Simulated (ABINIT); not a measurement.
Crystal: K2S.

```xyz
3
Lattice="0.0000 3.7069 3.7069 3.7069 0.0000 3.7069 3.7069 3.7069 0.0000" Properties=species:S:1:pos:R:3 pbc="T T T"
K     1.8535    1.8535    1.8535
K     5.5604    5.5604    5.5604
S     0.0000    0.0000    0.0000
```

The cell is a database's computed one.

Base run:

```yaml
Program: ABINIT 10.8.3 (patched build)
Functional: PBE
Potentials_or_basis: SPMS NC PBE v1.0
Cutoff: 490 eV
k_mesh: 4 × 4 × 4
Occupations: fixed
Spin: no spin polarisation
```

Its results: band gap on the k mesh 2.37 eV, indirect (least direct gap 2.57 eV); pressure 0.3 GPa.

The run is repeated on the same cell with these changes: functional from PBE to PBEsol. What comes out?

Band gap on the k mesh 2.27 eV, indirect (least direct gap 2.47 eV); pressure -0.6 GPa.

PBEsol binds more tightly than PBE, so the same cell stands under less pressure.

Caveats: the potentials were made for another functional, which shifts forces and pressure (some runs).

A k mesh can miss the band edges.

Wall times with 3 atoms in the input: PBE single point, 2.3 s; PBEsol single point, 2.4 s. They ran on 8 MPI ranks of Arm Neoverse V2. Launch command: `mpirun --bind-to none -np 8 abinit run.abi > log 2>&1`. Each time covers all that its run computed. The hosts were shared, so the times are rough.
